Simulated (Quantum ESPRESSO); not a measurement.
**LaC2 under changes of volume**

One of the cells (16.952 Å³/atom); the others are scaled copies at fixed shape and fractional positions:

```
La C
1.0
    -1.96700    1.96700    3.28600
     1.96700   -1.96700    3.28600
     1.96700    1.96700   -3.28600
La C
1 2
Direct
  0.00000 0.00000 0.00000
  0.59700 0.59700 0.00000
  0.40300 0.40300 0.00000
```

```yaml
Program: Quantum ESPRESSO 7.5
Functional: PBE
Potentials_or_basis: SSSP 1.3 efficiency PBE
Cutoff: 748 eV
Density_cutoff: 5987 eV
k_mesh: 10 × 10 × 10
Occupations: fermi-dirac, width 0.05 eV
Spin: no spin polarisation
```

```csv
volume (Å³/atom),energy over the lowest point (meV/atom),pressure (GPa),largest force (eV/Å)
15.935,45.99,11.5,2.959
16.274,?,?,?
16.613,10.85,5.2,1.814
16.952,2.69,2.5,1.291
17.291,0.00,0.0,0.798
17.630,2.27,-2.2,0.334
17.969,9.02,-4.2,0.104
```

**Question.** What does the run at 16.274 Å³/atom give?

**Answer.** Energy over the lowest point 25.08 meV/atom; pressure 8.2 GPa; largest force 2.369 eV/Å.

Worked out: A Birch-Murnaghan fit of order 3 (a polynomial in V^(-2/3)) to the other rows has its minimum at 17.30 Å³/atom with B0 = V·E''(V) = 119 GPa and B' = 4.1 at fixed shape and positions, which overstates the stiffness. It gives 25.07 meV/atom at 16.274 Å³/atom, against the run's 25.08, and -dE/dV = 8.3 GPa, against 8.2.

Energies are extrapolated to zero smearing.

Caveats: forces of over 1 eV/Å show positions far from the minimum, so gaps and moduli don't describe the material at rest (some runs).

Timing: 7 timed runs behind this (PBE single point; inputs of 3 atoms) took 2.4 to 3.4 min of wall time each (median 2.8 min), on one thread of Arm Neoverse V2. Launch command: `OMP_NUM_THREADS=1 pw.x -in pw.in > pw.out`. The hosts were shared with other jobs, which can slow a run.
